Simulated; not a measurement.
## Sensitivity of the gradients in Li2Sn5 to the input

Cell: a Materials Project structure (computed, not necessarily an observed phase).

Space group P4/mbm (No. 127); a = 10.2924, c = 3.1072 Å.

```csv
site,Wyckoff,site symmetry,x,y,z
Li,4h,m.2m,0.8238,0.3238,0.5000
Sn5,8i,m..,0.7937,0.0720,0.0000
Sn9,2d,m.mm,0.0000,0.5000,0.0000
```

One atom of each set is listed.

Reference run. All values are calculated (DFT, PBE, plane waves and PAW, scalar-relativistic, 420 eV cutoff, Γ-centred 4×4×11 k-points, Fermi–Dirac smearing 0.05 eV), not measured.

Q: The input is changed as follows: `hamiltonian.xc`: pbe → pbesol. What happens to V_zz (10²¹ V/m²) and η?

A: 

```tsv
site	V_zz reference	η reference	V_zz changed	η changed
Li	0.033	0.77	0.029	0.91
Sn5	6.48	0.05	6.46	0.06
Sn9	7.86	0.91	7.80	0.90
```

The largest change of V_zz is on Sn9, from 7.86 to 7.80. In per cent, |V_zz| changes by -1 to 0 on Sn (all sites that start above 2). SCF iterations: 8 and 7.

On the reference run: With no gap above 0.1 eV, as in a metal, the gradients can converge slowly in k. Without spin–orbit coupling (the program notes it for Sn) the gradients can shift by some per cent, and by up to a factor of two, as the program warns.

Of two timed runs behind this (inputs of 14 atoms), the shorter needed 2.2 min of wall time and the longer 2.4 min, on one thread of Arm Neoverse V1. Launch command: `dft run input.yaml --threads 1 --pin off --max-ram 3072MiB --backend cpu --events-out ev --progress --plain --runs-dir out`. The hosts were shared with other jobs. The program was a development build.
